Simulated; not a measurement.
Al3Cu: generalised stacking fault

Computed with an electronic-structure code, DFT PBEsol, scalar-relativistic, plane waves, PAW. Cutoff 420 eV, Γ-centred 17×17×3 k-points, Gaussian smearing of 0.15 eV. No spin polarisation. Energies are free energies at this smearing, counted from the undisturbed cell; pressure is positive in compression.

Reference structure (relaxed at this level; it needn't be the usual structure):

```yaml
crystal:
  lattice:
    - [-2.77968, 0.00000, 0.00000]
    - [0.00000, -2.77968, 0.00000]
    - [0.00000, 0.00000, 15.20591]
  atoms:
    - { symbol: Al, position: [0.00000, 0.00000, 0.19485] }
    - { symbol: Al, position: [0.00000, 0.00000, 0.69485] }
    - { symbol: Al, position: [0.50000, 0.50000, 0.05519] }
    - { symbol: Al, position: [0.50000, 0.50000, 0.55519] }
    - { symbol: Al, position: [0.50000, 0.50000, 0.33451] }
    - { symbol: Al, position: [0.50000, 0.50000, 0.83451] }
    - { symbol: Cu, position: [0.00000, 0.00000, 0.94485] }
    - { symbol: Cu, position: [0.00000, 0.00000, 0.44485] }
```

The cut lies on the cell's a–b face, a (0 0 1) plane (indices in the standard cell, whose axes needn't be the Cartesian ones shown) of area 7.73 Å², between layers 1.68 Å apart. Vector c is tilted by f times 1·a + 0·b (length 2.780 Å) with the atoms' Cartesian places fixed: one unrelaxed fault a cell. The cell is metallic on the mesh throughout.

| f | γ (mJ/m²) | shear traction, the slope of γ along the slip (GPa) |
| --- | --- | --- |
| 0.0000 | 0 | 0.0 |
| 0.1000 | 152 | 10.7 |
| 0.2000 | ? | ? |
| 0.4000 | 1631 | 13.6 |

By symmetry 0.6000 repeats 0.4000, 0.8000 repeats 0.2000 in energy, with the opposite slope along the path.

**Question.** Give the withheld values.

**Answer.** γ (mJ/m²) at f = 0.2000: 572; shear traction, the slope of γ along the slip (GPa) at f = 0.2000: 18.7.

Cost: 4 runs of about 5.8 core-minutes in all, on Arm Neoverse V2 (shared hosts).